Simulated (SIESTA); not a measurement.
Wanted: the native input for a SIESTA 5.4.2 run.

| Item | Value |
| --- | --- |
| Task | band structure |
| Functional | PBE |
| Potentials or basis | SG15 1.2 with PseudoDojo 0.4 standard (PBE files) |
| Basis | DZP (energy shift 0.002 Ry; radii capped at 9.5 bohr) |
| Grid cutoff | 500 Ry |
| Energy shift | 0.002 Ry |
| k mesh | 8 × 8 × 8 |
| Occupations | fermi-dirac, width 0.05 eV |
| Spin | no spin polarisation |

Crystal: AlAs.

```
CELL_PARAMETERS angstrom
0.00000 2.83040 2.83040
2.83040 0.00000 2.83040
2.83040 2.83040 0.00000
ATOMIC_POSITIONS crystal
As 0.75000 0.75000 0.75000
Al 0.00000 0.00000 0.00000
```

These files were run (other wordings do the same):

AlAs.fdf

```
SystemName                      AlAs
SystemLabel                     AlAs
NumberOfSpecies                 2
NumberOfAtoms                   2
%block ChemicalSpeciesLabel
  1  33 As
  2  13 Al
%endblock ChemicalSpeciesLabel

LatticeConstant                 1.0 Ang
%block LatticeVectors
     0.0000000000     2.8304000000     2.8304000000
     2.8304000000     0.0000000000     2.8304000000
     2.8304000000     2.8304000000     0.0000000000
%endblock LatticeVectors
AtomicCoordinatesFormat         Fractional
%block AtomicCoordinatesAndAtomicSpecies
     0.7500000000     0.7500000000     0.7500000000  1  As
     0.0000000000     0.0000000000     0.0000000000  2  Al
%endblock AtomicCoordinatesAndAtomicSpecies

%block kgrid.MonkhorstPack
    8   0   0  0.0
    0   8   0  0.0
    0   0   8  0.0
%endblock kgrid.MonkhorstPack
XC.Functional                   GGA
XC.Authors                      PBE
PAO.BasisSize                   DZP
PAO.EnergyShift                 0.002 Ry
Mesh.Cutoff                     500 Ry
OccupationFunction              FD
ElectronicTemperature           0.05 eV
MaxSCFIterations                120
SCF.MustConverge                false
SCF.Mixer.Method                Pulay
SCF.Mixer.Weight                0.25
SCF.Mixer.History               8
SCF.DM.Tolerance                5.0e-05
SCF.H.Tolerance                 1.0e-03 eV
WriteForces                     true
Charge.Mulliken                 end
BandLinesScale                  ReciprocalLatticeVectors
%block BandLines
    1    0.000000   0.000000   0.000000  \Gamma
   12    0.500000   0.000000   0.500000  X
    6    0.500000   0.250000   0.750000  W
    4    0.375000   0.375000   0.750000  K
   13    0.000000   0.000000   0.000000  \Gamma
   11    0.500000   0.500000   0.500000  L
    8    0.625000   0.250000   0.625000  U
    4    0.500000   0.250000   0.750000  W
    9    0.500000   0.500000   0.500000  L
    8    0.375000   0.375000   0.750000  K
    1    0.625000   0.250000   0.625000  U
    4    0.500000   0.000000   0.500000  X
%endblock BandLines
%block PAO.Basis
  Al 2
  n=3 0 2
    7.312 0.000
  n=3 1 2 P 1
    9.500 0.000
%endblock PAO.Basis
```

Potentials or basis: SG15 1.2 with PseudoDojo 0.4 standard (PBE files), DZP (energy shift 0.002 Ry; radii capped at 9.5 bohr).

Run with:

```sh
$ siesta < AlAs.fdf > AlAs.out 2>&1
```

Results of the run:

| Quantity | Value |
| --- | --- |
| Pressure | 3.7 GPa |
| Band gap on the k mesh | 1.44 eV, indirect (least direct gap 2.12 eV) |
| Band gap along the path | 1.44 eV, indirect (least direct gap 2.12 eV) |

Caveat: semicore shells carry a single zeta, which can move pressures by several GPa and volumes by a few percent; the basis of atomic orbitals isn't converged, which shifts pressures, moduli and gaps.

Wall time 38 s on 1 thread of Arm Neoverse V1 (shared host), peak memory 0.26 GiB.
